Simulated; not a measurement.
## MnO: the effect of functional

The system is MnO.

```
Mn O
1.0
     0.00000    2.19385    2.19385
     2.19385    0.00000    2.19385
     2.19385    2.19385    0.00000
Mn O
1 1
Direct
  0.00000 0.00000 0.00000
  0.50000 0.50000 0.50000
```

The cell is a database's computed one.

The cell isn't the ideal one: volume scaled by 0.96.

Alike in all runs:

| Quantity | Value |
| --- | --- |
| Program | unnamed code |
| Task | single point |
| Potentials or basis | all-electron LAPW, scalar-relativistic |
| Basis error allowed | 0.001 eV/atom |
| k mesh | 10 × 10 × 10 |
| Occupations | fermi-dirac, width 0.05 eV |
| Spin | collinear spin, ferromagnetic start |
| Starting moments | [4.0, 0.0] μB |

```csv
functional,cutoff,pressure (GPa),moment (μB)
LDA,333 eV (chosen from the basis error),-13.9,4.45
PBEsol,334 eV (chosen from the basis error),?,?
r2SCAN,334 eV (chosen from the basis error),7.2,4.99
```

Q: What does the run with functional PBEsol give?

A: Pressure -4.1 GPa; moment 4.61 μB.

Caveats: a cell with one magnetic atom can't hold antiferromagnetic order, which such compounds often take.

Wall time of the runs with 2 atoms in the input: LDA single point, 8.1 s; PBEsol single point, 8.6 s; r2SCAN single point, 16 s. They ran on 2 threads of Intel Xeon at 2.6 GHz (Ice Lake). Each time covers all that its run computed. The hosts were shared, so the times are rough. The program was a development build.
